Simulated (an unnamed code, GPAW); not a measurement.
## A script for SnF4 (GLLB-SC)

These are simulated results from GPAW 26.7.0, not measurements. The cell began as a measured structure and was relaxed with r2SCAN+rVV10 in plane waves (unnamed code). All runs are without spin polarisation.

It is tetragonal, I4/mmm (No. 139); a = 4.062 Å, c = 7.670 Å in the conventional setting, 12.66 Å³ an atom. Sn has 6 F at 1.89–2.03 Å; F has 1 Sn at 1.89 Å; F has 2 Sn at 2.03 Å.

GLLB-SC is a model potential. Its fundamental gap is the Kohn-Sham gap plus a derivative discontinuity, which the script evaluates at the band edges among the listed k points. Its total energy isn't variational and serves nothing here.

Input script:

```python
import json
from ase import Atoms
from gpaw import GPAW, PW, FermiDirac

atoms = Atoms(['Sn', 'F', 'F', 'F', 'F'],
              cell=[[-2.03113498, 2.03113498, 3.83515308], [2.03113498, -2.03113498, 3.83515308], [2.03113498, 2.03113498, -3.83515308]],
              scaled_positions=[[0.0, 0.0, 0.0], [0.246246759, 0.246246759, 0.0], [0.753753241, 0.753753241, 0.0], [0.5, 0.0, 0.5], [0.0, 0.5, 0.5]],
              pbc=True)
calc = GPAW(mode=PW(400), xc='GLLBSC', kpts={'size': (6, 6, 6), 'gamma': True},
            occupations=FermiDirac(0.02), maxiter=100, legacy_gpaw=True, txt='gpaw.txt')
atoms.calc = calc
res = {'energy': atoms.get_potential_energy(force_consistent=True)}
res['electrons'] = calc.get_number_of_electrons()
res['k'] = calc.get_ibz_k_points().tolist()
res['levels'] = [calc.get_eigenvalues(kpt=i).tolist() for i in range(len(res['k']))]
points = [[0.0, 0.0, 0.0], [0.0, 0.0, 0.5], [0.25, 0.25, 0.25], [0.0, 0.5, 0.0], [0.5, 0.5, -0.5], [0.320122, 0.679878, -0.320122], [-0.320122, 0.320122, 0.320122], [-0.140243, 0.140243, 0.5], [0.5, 0.5, -0.140243]]
bands = calc.fixed_density(kpts=points, symmetry='off', nbands=round(res['electrons']) // 2 + 6, convergence={'bands': -2}, txt='bands.txt')
res['points'] = [bands.get_eigenvalues(kpt=i).tolist() for i in range(len(points))]
homo, lumo = bands.get_homo_lumo()
potential = calc.hamiltonian.xc.response.calculate_discontinuity_potential(homo, lumo)
res['discontinuity'] = bands.hamiltonian.xc.response.calculate_discontinuity(potential)
json.dump(res, open('results.json', 'w'))
print('free energy (eV):', round(res['energy'], 5))
```

Command: `python run.py`.

The log gpaw.txt, trimmed of paths, versions and times, then the last line on the terminal. An iter line gives the energy in eV and the logarithms of the changes of orbitals (plane waves alone) and density (c: converged):

```
___ ___ ___ _ _ _
 |   |   |_  | | | |

 | | | | | . | | | |

 |__ |  _|___|_____|  26.7.0
 |___|_|

Input parameters:
  kpts: {gamma: True,
         size: (6, 6, 6)}
  maxiter: 100
  mode: {ecut: 400.0,
         name: pw}
  occupations: {fixmagmom: False,
                name: fermi-dirac,
                width: 0.02}
  xc: GLLBSC

System changes: positions, numbers, cell, pbc, initial_charges, initial_magmoms

Initialize ...

species:
  Sn:
    name:    Tin
    Z:       50.0
    valence: 14
    core:    36
    charge:  0.0  # [|e|]
    compensation charges:
      type: gauss
      rc: 0.38  # [Å]
      lmax: 2
    cutoffs:
      filter: 2.23  # [Å]
      core: 2.35  # [Å]
    projectors
    | kind |    occ | energy [eV] | rcut [Å] |

    |------|--------|-------------|----------|

    |   5s |  2.000 |     -11.581 |    1.201 |

    |   5p |  2.000 |      -5.035 |    1.270 |

    |   4d | 10.000 |     -27.256 |    1.185 |

    |    s |        |      15.630 |    1.201 |

    |    p |        |      22.176 |    1.270 |

    |    d |        |      -0.045 |    1.185 |

    Using partial waves for Sn as LCAO basis

  F:
    name:    Fluorine
    Z:       9.0
    valence: 7
    core:    2
    charge:  0.0  # [|e|]
    compensation charges:
      type: gauss
      rc: 0.20  # [Å]
      lmax: 2
    cutoffs:
      filter: 1.14  # [Å]
      core: 0.74  # [Å]
    projectors
    | kind |    occ | energy [eV] | rcut [Å] |

    |------|--------|-------------|----------|

    |   2s |  2.000 |     -36.122 |    0.635 |

    |   2p |  5.000 |     -16.598 |    0.635 |

    |    s |        |      -8.911 |    0.635 |

    |    p |        |      10.613 |    0.635 |

    |    d |        |       0.000 |    0.635 |

    Using partial waves for F as LCAO basis

Reference energy: -178757.970568  # eV

Spin-paired calculation

Convergence criteria:
 Maximum [total energy] change in last 3 cyles: 0.0005 eV / valence electron
 Maximum integral of absolute [dens]ity change: 0.0001 electrons / valence electron
 Maximum integral of absolute [eigenst]ate change: 4e-08 eV^2 / valence electron
 Maximum number of scf [iter]ations: 100
 (Square brackets indicate name in SCF output, whereas a 'c' in
 the SCF output indicates the quantity has converged.)

Symmetries present (total): 16

  ( 1  1  1)  ( 1  1  1)  ( 1  0  0)  ( 1  0  0)  ( 0  1  0)  ( 0  1  0)
  ( 0  0 -1)  ( 0  0 -1)  ( 0  1  0)  ( 0  1  0)  ( 1  0  0)  ( 1  0  0)
  ( 0 -1  0)  (-1  0  0)  ( 0  0  1)  (-1 -1 -1)  ( 0  0  1)  (-1 -1 -1)

  ( 0  0  1)  ( 0  0  1)  ( 0  0 -1)  ( 0  0 -1)  ( 0 -1  0)  ( 0 -1  0)
  (-1 -1 -1)  (-1 -1 -1)  ( 1  1  1)  ( 1  1  1)  (-1  0  0)  (-1  0  0)
  ( 1  0  0)  ( 0  1  0)  ( 0 -1  0)  (-1  0  0)  ( 1  1  1)  ( 0  0 -1)

  (-1  0  0)  (-1  0  0)  (-1 -1 -1)  (-1 -1 -1)
  ( 0 -1  0)  ( 0 -1  0)  ( 0  0  1)  ( 0  0  1)
  ( 1  1  1)  ( 0  0 -1)  ( 1  0  0)  ( 0  1  0)

216 k-points: 6 x 6 x 6 Monkhorst-Pack grid + [1/12,1/12,1/12]
30 k-points in the irreducible part of the Brillouin zone
       k-points in crystal coordinates                weights
   0:     0.00000000    0.00000000    0.00000000          1/216
   1:     0.16666667   -0.16666667    0.00000000          4/216
   2:     0.16666667   -0.16666667    0.16666667          4/216
   3:     0.16666667    0.00000000    0.00000000          8/216
   4:     0.16666667    0.16666667   -0.16666667          2/216
   5:     0.33333333   -0.33333333    0.00000000          4/216
   6:     0.33333333   -0.33333333    0.16666667          8/216
   7:     0.33333333   -0.33333333    0.33333333          4/216
   8:     0.33333333   -0.16666667    0.00000000         16/216
   9:     0.33333333   -0.16666667    0.16666667          8/216
          ...
  29:     0.50000000    0.50000000    0.50000000          1/216

Wave functions: Plane wave expansion
  Cutoff energy: 400.000 eV
  Number of coefficients (min, max): 1129, 1160
  Pulay-stress correction: 0.000000 eV/Ang^3 (de/decut=0.000000)
  Using FFTW library
  ScaLapack parameters: grid=1x1, blocksize=None
  Wavefunction extrapolation:
    Improved wavefunction reuse through dual PAW basis

Occupation numbers: Fermi-Dirac:
  width: 0.0200  # eV

Eigensolver
   Davidson(niter=2)

Densities:
  Coarse grid: 24*24*24 grid
  Fine grid: 48*48*48 grid
  Total Charge: 0.000000

Density mixing:
  Method: separate
  Backend: msr1
  Linear mixing parameter: 0.05
  old densities: 10
  Width of damping distribution: 1.1
  Damping of long wavelength oscillations: 20

Hamiltonian:
  XC and Coulomb potentials evaluated on a 48*48*48 grid
  Using the GLLBSC Exchange-Correlation functional
  External potential:
    NoExternalPotential

XC parameters: GLLBSC functional being used consists of
  -----------------------------------------------------------------------
  | Weight | Module     | Description                                   |

  -----------------------------------------------------------------------
  |  1.000 | SCREENING  | GGA_X_PBE_SOL with 2 nearest neighbor stencil |

  |  1.000 | RESPONSE   | eps=0.0500 eV                                 |

  |  1.000 | XC         | GGA_C_PBE_SOL with 2 nearest neighbor stencil |

  -----------------------------------------------------------------------

Total number of cores used: 1

Number of atoms: 5
Number of atomic orbitals: 25
Number of bands in calculation: 25
Number of valence electrons: 42
Bands to converge: occupied

... initialized

Initializing position-dependent things.

Density initialized from atomic densities
Creating initial wave functions:
  25 bands from LCAO basis set
Positions:
   0 Sn     0.000000    0.000000    0.000000    ( 0.0000,  0.0000,  0.0000)
   1 F     -0.000000    0.000000    1.888788    ( 0.0000,  0.0000,  0.0000)
   2 F     -0.000000    0.000000    5.781518    ( 0.0000,  0.0000,  0.0000)
   3 F      0.000000    2.031135    0.000000    ( 0.0000,  0.0000,  0.0000)
   4 F      2.031135    0.000000    0.000000    ( 0.0000,  0.0000,  0.0000)

Unit cell:
           periodic     x           y           z      points  spacing
  1. axis:    yes   -2.031135    2.031135    3.835153    24     0.1496
  2. axis:    yes    2.031135   -2.031135    3.835153    24     0.1496
  3. axis:    yes    2.031135    2.031135   -3.835153    24     0.1197

  Lengths:   4.791599   4.791599   4.791599
  Angles:  129.838512 129.838512  73.665062

Effective grid spacing dv^(1/3) = 0.1660

iter:   1   -29.558073
iter:   2   -27.467600   -1.24  -1.02
iter:   3   -19.712091   -0.66  -1.06
iter:   4   -18.859810   -1.59  -1.47
iter:   5   -18.874283   -1.81  -1.62
iter:   6   -18.369198   -2.50  -2.10
iter:   7   -18.150999   -2.60  -2.60
iter:   8   -18.328014   -3.17  -2.52
iter:   9   -18.332640   -4.15  -3.31
iter:  10   -18.319729c  -5.19  -3.64
iter:  11   -18.319796c  -5.45  -4.09c
iter:  12   -18.321038c  -6.05  -4.28c
iter:  13   -18.320978c  -6.48  -4.73c
iter:  14   -18.321083c  -7.16  -5.21c
iter:  15   -18.321087c  -7.60c -5.20c

Converged after 15 iterations.

Energy contributions relative to reference atoms: (reference = -178757.970568)

Kinetic:        +26.267668
Potential:      -14.986467
External:        +0.000000
XC:             -30.200867
Entropy (-ST):   -0.000000
Local:           +0.598579
SIC:             +0.000000
--------------------------
Free energy:    -18.321087
Extrapolated:   -18.321087

GLLBSC response reference energy: -3.73484 eV (from HOMO)

Showing only first 2 kpts
 Kpt  Band  Eigenvalues  Occupancy
  0    19     -3.85641    2.00000
  0    20     -3.85594    2.00000
  0    21      1.44137    0.00000
  0    22     11.13028    0.00000

  1    19     -4.28472    2.00000
  1    20     -3.93078    2.00000
  1    21      2.26002    0.00000
  1    22     10.11426    0.00000

Fermi level: -2.89295

Gap: 5.176 eV
Transition (v -> c):
  (s=0, k=26, n=20, [0.50, 0.50, 0.00]) -> (s=0, k=0, n=21, [0.00, 0.00, 0.00])
Direct/indirect transitions are different
Direct gap: 5.297 eV
Transition at: (s=0, k=0, n=20, [0.00, 0.00, 0.00])

free energy (eV): -18.32109
```

The gap in the log is over the mesh alone; results.json adds the listed points. GLLB-SC gives a gap of 7.00 eV (5.177 eV Kohn-Sham over the listed points plus 1.823 eV discontinuity). On the same cell, plane-wave PBE (unnamed code, 8×8×8 k points and the special points) gives a gap of 3.47 eV and r2SCAN a gap of 4.22 eV; on shared hosts these took about 2.5 and 6.6 core-seconds on the 5-atom cell. Spin-orbit coupling, left out in all these runs, can cut or reorder the gap by tenths of an eV, up to about 1 eV with Pb or Bi.

Spin-orbit coupling is left out.
